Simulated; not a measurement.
Input for the program (plane-wave DFT, PAW):

```yaml
crystal:
  lattice:
    - [4.0347118224, 0.0, 0.0]
    - [0.0, 4.0347118224, 0.0]
    - [0.0, 0.0, 4.0347118224]
  atoms:
    - { symbol: Ba, position: [0.0, 0.0, 0.0] }
    - { symbol: Li, position: [0.5, 0.5, 0.5] }
    - { symbol: F, position: [0.0, 0.5, 0.5] }
    - { symbol: F, position: [0.5, 0.5, 0.0] }
    - { symbol: F, position: [0.5, 0.0, 0.5] }
basis:
  ecutwfc: 420
kpoints:
  mp_grid: { grid: [6, 6, 6] }
  band_path:
    path:
      - [[0.0, 0.0, 0.0], [0.0, 0.5, 0.0], [0.5, 0.5, 0.0], [0.0, 0.0, 0.0], [0.5, 0.5, 0.5], [0.0, 0.5, 0.0]]
      - [[0.5, 0.5, 0.5], [0.5, 0.5, 0.0]]
    npoints: 14
hamiltonian:
  xc: pbe
scf:
  occupations: { method: gaussian, width: 0.02 }
  n_extra_bands: 12
output:
  forces: true
  stress: true
  eigenvalues: true
  populations: true
  dos: { projected: true, de: 0.02, nscf_kmesh: { grid: [9, 9, 9] } }
  bader: true
  write_density: true
  write_potential: true
  elf: true
  volumetric_format: npy
```

Launched with
```bash
dft run input.yaml --threads 1 --pin off --max-ram 2560MiB --backend cpu --events-out ev --progress --plain --runs-dir out
```

Level of theory: DFT PBE, scalar-relativistic, plane waves, PAW.

Part of what the program printed, abridged (iterations and final results):

```
SCF iter   1: F=—  HF=-8588.449329 eV  |F-HF|=—  |Δ(HF+E_count)|=         —  Δρ=1.18e-3  dr2=7.71e-4  ethr=1.77e-3  ⟨swp⟩=7.3  Hψ=3406  notcnv=0  defer=16
SCF iter   2: F=—  HF=-8588.449745 eV  |F-HF|=—  |Δ(HF+E_count)|=   4.16e-4  Δρ=1.28e-3  dr2=6.44e-4  ethr=2.27e-6  ⟨swp⟩=2.0  Hψ=1139  notcnv=0  defer=123
SCF iter   3: F=—  HF=-8588.449637 eV  |F-HF|=—  |Δ(HF+E_count)|=   1.08e-4  Δρ=5.50e-4  dr2=1.22e-4  ethr=1.90e-6  ⟨swp⟩=2.5  Hψ=704  notcnv=0  defer=123
SCF iter   4: F=—  HF=-8588.449729 eV  |F-HF|=—  |Δ(HF+E_count)|=   9.19e-5  Δρ=1.64e-4  dr2=1.21e-5  ethr=3.58e-7  ⟨swp⟩=2.0  Hψ=742  notcnv=0  defer=123
SCF iter   5: F=—  HF=-8588.450485 eV  |F-HF|=—  |Δ(HF+E_count)|=   7.55e-4  Δρ=6.91e-5  dr2=2.55e-6  ethr=3.55e-8  ⟨swp⟩=2.0  Hψ=780  notcnv=0  defer=123
SCF iter   6: F=—  HF=-8588.450484 eV  |F-HF|=—  |Δ(HF+E_count)|=   3.52e-7  Δρ=1.42e-5  dr2=1.07e-7  ethr=7.49e-9  ⟨swp⟩=2.0  Hψ=631  notcnv=0  defer=123
SCF iter   7: F=-8588.450484 eV  HF=-8588.450484 eV  |F-HF|=3.33e-8  |Δ(HF+E_count)|=   1.34e-8  Δρ=8.61e-6  dr2=4.19e-8  ethr=2.94e-10  ⟨swp⟩=11.3  Hψ=3706  notcnv=0
SCF 1 converged in 7 iterations: F = -8588.450484 eV  dr2 = 4.19e-8
SCF converged after 7 iterations
Free energy (F): -8588.450484 eV
Harris-Foulkes:  -8588.450484 eV  (|F-HF|=3.33e-8)
Internal energy: -8588.450484 eV  (E = F + TS)
E sigma→0 (E₀):  -8588.450484 eV
Fermi energy:    7.882323 eV
--- Per-component energies (eV) ---
  E_band       = -159.964619
  E_kinetic    = 813.499562
  E_local      = -1949.881179  (includes V_loc(G=0)·N_el)
  E_nonlocal   = 243.702978
  E_hartree    = 720.078650
  E_xc         = -421.847378
  E_vxc        = -460.952009  (∫ρ·V_xc dr)
  E_paw        = -5848.233823  (= ΣΔE_a)
  E_vpaw       = -246.488135  (= ΣTr[D̂ρ^β])
  E_aug_tail   = 0.006354  (compensation charges beyond the density's cutoff)
  E_ewald      = -2145.775649
  E_smearing   =  0.000000  (= −TS)
--- Forces (eV/Å), atoms counted from 1 ---
  atom   1  Ba     0.00000000     0.00000000     0.00000000
  atom   2  Li     0.00000000     0.00000000     0.00000000
  atom   3  F      0.00000000     0.00000000     0.00000000
  atom   4  F      0.00000000     0.00000000     0.00000000
  atom   5  F      0.00000000     0.00000000     0.00000000
--- Stress (GPa, compression-positive) ---
        0.041703       0.000000       0.000000
        0.000000       0.041703       0.000000
        0.000000       0.000000       0.041703
  P = ⅓ Tr σ = 0.0417 GPa (0.417 kbar)
--- Band table (eV; the first three rows and the last of 20) ---
  k-point 0: bands = ["-36.2859", "-19.0377", "-15.0091", "-14.6448", "-14.6448", "-4.0312", "-4.0312", "-4.0312", "2.7590", "2.7590", "2.7590", "3.7723", "3.7723", "3.7723", "4.5469", "4.5469", "4.5469", "11.2178", "11.2178", "12.4739", "14.3250", "14.3250", "14.3250", "16.9209", "16.9577", "16.9577", "16.9577", "17.0288", "17.0288"]
  k-point 1: bands = ["-36.2857", "-19.0069", "-15.0265", "-14.6891", "-14.6422", "-4.0305", "-3.9912", "-3.9912", "2.7258", "2.7258", "2.8153", "3.6623", "3.7235", "3.7235", "4.3212", "4.4707", "4.4707", "11.5308", "11.6647", "13.0431", "14.4079", "14.5323", "14.5323", "16.8144", "16.8507", "16.9423", "16.9628", "16.9628", "17.0297"]
  k-point 2: bands = ["-36.2851", "-18.9430", "-15.0734", "-14.7673", "-14.6369", "-4.0294", "-3.9083", "-3.9083", "2.6033", "2.6033", "2.9877", "3.4570", "3.7278", "3.7278", "3.8588", "4.2799", "4.2799", "12.1965", "12.5466", "14.5957", "14.6788", "14.9299", "14.9299", "16.4602", "16.6862", "16.7229", "16.9519", "16.9519", "17.0538"]
  k-point 19: bands = ["-36.2827", "-18.7667", "-14.8666", "-14.8666", "-14.8666", "-4.5676", "-4.5676", "-4.5676", "2.0632", "3.5808", "3.5808", "3.5808", "4.3749", "4.3749", "4.4215", "4.4215", "4.4215", "12.5222", "12.5222", "12.5222", "16.2343", "16.2343", "16.4303", "16.4303", "16.4303", "16.6654", "17.2087", "17.2087", "17.2087"]
--- Löwdin populations: 5 sites ---
  site symbol q [e]
     0     Ba      8.1564
     1     Li      2.2959
     2      F      7.7563
     3      F      7.7563
     4      F      7.7563
  spilling = 0.008202 (of n_electrons = 34.000000)
--- Bader charges: 5 sites ---
  site symbol charge [e]  shift [e]
     0     Ba      1.6813     0.0000
     1     Li      0.9027     0.0009
     2      F     -0.8613     0.0003
     3      F     -0.8613     0.0003
     4      F     -0.8613     0.0003
  estimated error of the sums over rays = 8.5e-5 e
```

The run converged.

It took 24 s on 1 thread of Arm Neoverse V1 (shared host), peak memory 0.35 GiB.